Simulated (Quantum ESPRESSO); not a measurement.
Crystal: HfPbO3.

```
Pb Hf O
1.0
     4.15548    0.00000    0.00000
     0.00000    4.15548    0.00000
     0.00000    0.00000    4.15548
Pb Hf O
1 1 3
Cartesian
  0.0000 0.0000 0.0000
  2.0777 2.0777 2.0777
  2.0777 2.0777 0.0000
  2.0777 0.0000 2.0777
  0.0000 2.0777 2.0777
```

The cell comes from a database or a generator and needn't be the stable form of this composition.

Base run:

```yaml
Program: Quantum ESPRESSO 7.5
Functional: PBEsol
Potentials_or_basis: GBRV 1.5 PBEsol
Cutoff: 612 eV
Density_cutoff: 4898 eV
k_mesh: 7 × 7 × 7
Occupations: fermi-dirac, width 0.05 eV
Spin: no spin polarisation
```

Its results: band gap on the k mesh 2.62 eV, indirect (least direct gap 2.76 eV); pressure -5.3 GPa.

Q: The run is repeated on the same cell with these changes: hubbard terms from none to Hf d U = 3 eV; hubbard projectors from none to ortho-atomic. What comes out?

A: Band gap on the k mesh 2.57 eV, indirect (least direct gap 2.73 eV); pressure -3.3 GPa.

Caveats: spin-orbit coupling is left out, which as a rule narrows the gap of such compounds by several tenths of an eV; some levels on the path didn't converge (some runs); the mesh misses the band edges, which the band path finds closer together (some runs); an odd mesh through Γ misses points on the zone boundary, where band edges often lie (some runs).

Not every run made on this cell is shown here.

Wall time of the runs with 5 atoms in the input: PBEsol+U single point, 37 s on 2 MPI ranks of AMD EPYC 7R43 (Zen 3); PBEsol band structure, 2.5 min on 2 MPI ranks of Intel Xeon Platinum 8259CL (Skylake/Cascade Lake). This isn't a like-for-like benchmark. The hosts were shared with other jobs.
